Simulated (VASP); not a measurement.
# GaP, Born charge from the Berry-phase polarisation: which settings are enough?

GaP, F-43m (no. 216), 2 atoms in the cell. R2SCAN, Born charge from Berry-phase polarisation; PAW potentials Ga_d, P (PBE set). VASP 6.6.1.

Wanted: Born charge by displacement within 0.02 e.

Geometry: relaxed with this functional.

The series start from k mesh: 6x6x6; Displacement (Å): 0.02; Plane-wave cutoff (eV): 370; SCF threshold (eV): 1e-7; Precision mode: Accurate. Each series keeps the choices made before it, and each single choice may use up half of a tolerance. Times cover all steps of a run.

## k mesh

| k mesh | Born charge by displacement (e) |
|---|---|
| 4x4x4 | 2.215 |
| 6x6x6 | 2.191 |
| 8x8x8 | 2.181 |
| 10x10x10 | 2.176 |
| 12x12x12 (reference) | 2.173 |

Chosen: 8x8x8, the loosest value from which every tighter one stays within half of the tolerance.

## Displacement (Å)

| Displacement (Å) | Born charge by displacement (e) | Time (s) |
|---|---|---|
| 0.02 | 2.181 | 72 |
| 0.005 | 2.182 | 81 |
| 0.05 | 2.183 | 70 |
| 0.1 | 2.191 | 85 |

Chosen: 0.02; no other choice that stays within half of the tolerance saves 30 % of the time.

## Plane-wave cutoff (eV)

| Plane-wave cutoff (eV) | Born charge by displacement (e) |
|---|---|
| 230 | 2.192 |
| 280 | 2.181 |
| 330 | 2.181 |
| 370 | 2.181 |
| 460 (reference) | 2.174 |

Chosen: 280.

## SCF threshold (eV)

| SCF threshold (eV) | Born charge by displacement (e) |
|---|---|
| 1e-6 | 2.181 |
| 1e-7 | 2.181 |
| 1e-8 (reference) | 2.181 |

Chosen: 1e-6.

## Precision mode

| Precision mode | Born charge by displacement (e) |
|---|---|
| Accurate | 2.181 |
| Normal | 2.169 |
| Single | 2.194 |

Chosen: Accurate.

## All choices together

| Input | Born charge by displacement (e) | Time (s) |
|---|---|---|
| program defaults, k mesh 4x4x4 (naive) | no result | 3.8 |
| chosen settings | 2.181 | 54 |
| reference settings throughout | 2.166 | 441 |

The tolerance is met.

The naive input against the chosen one: 4 × 4 × 4 k points instead of 8 × 8 × 8; PREC left to the program instead of Accurate; ENCUT left to the program instead of 280; EDIFF left to the program instead of 1e-6; ISMEAR left to the program instead of 0; SIGMA left to the program instead of 0.02; LREAL left to the program instead of no; LASPH left to the program instead of yes.

## The input

INCAR:
```
SYSTEM = GaP
PREC = Accurate
ENCUT = 280
EDIFF = 1E-6
ISMEAR = 0
SIGMA = 0.02
LREAL = .FALSE.
LASPH = .TRUE.
ALGO = Normal
NELM = 120
LWAVE = .FALSE.
LCHARG = .FALSE.
METAGGA = R2SCAN
LMIXTAU = .TRUE.
LCALCPOL = .TRUE.
DIPOL = 0.127 0.213 0.319
KPAR = 1
```

KPOINTS:
```
Automatic mesh
0
Gamma
  8 8 8
  0 0 0
```

POSCAR.step1:
```
GaP
 1.0000000000000000
     0.0000000000000000    2.7250494553946241    2.7250494553946241
     2.7250494553946241    0.0000000000000000    2.7250494553946241
     2.7250494553946241    2.7250494553946241    0.0000000000000000
 Ga  P
   1   1
Direct
  0.0036696581708650 -0.0036696581708650 -0.0036696581708650
  0.7500000000000001  0.7500000000000001  0.7500000000000001
```

POSCAR.step2:
```
GaP
 1.0000000000000000
     0.0000000000000000    2.7250494553946241    2.7250494553946241
     2.7250494553946241    0.0000000000000000    2.7250494553946241
     2.7250494553946241    2.7250494553946241    0.0000000000000000
 Ga  P
   1   1
Direct
 -0.0036696581708650  0.0036696581708650  0.0036696581708650
  0.7500000000000001  0.7500000000000001  0.7500000000000001
```

Commands (each step's output is kept before the next begins):
```
cat potpaw_PBE.64/Ga_d/POTCAR potpaw_PBE.64/P/POTCAR > POTCAR
cp POSCAR.step1 POSCAR
mpirun -np 2 vasp_std > vasp.out
rm WAVECAR CHG
cp POSCAR.step2 POSCAR
mpirun -np 2 vasp_std > vasp.out
```

Limits: the cell was relaxed beforehand at a higher cutoff and on a dense mesh; whether these settings would do for relaxing it wasn't tried.

The chosen input took VASP 6.6.1 54 s on 2 cores (Intel Xeon 6975P-C (Granite Rapids)), a shared host.
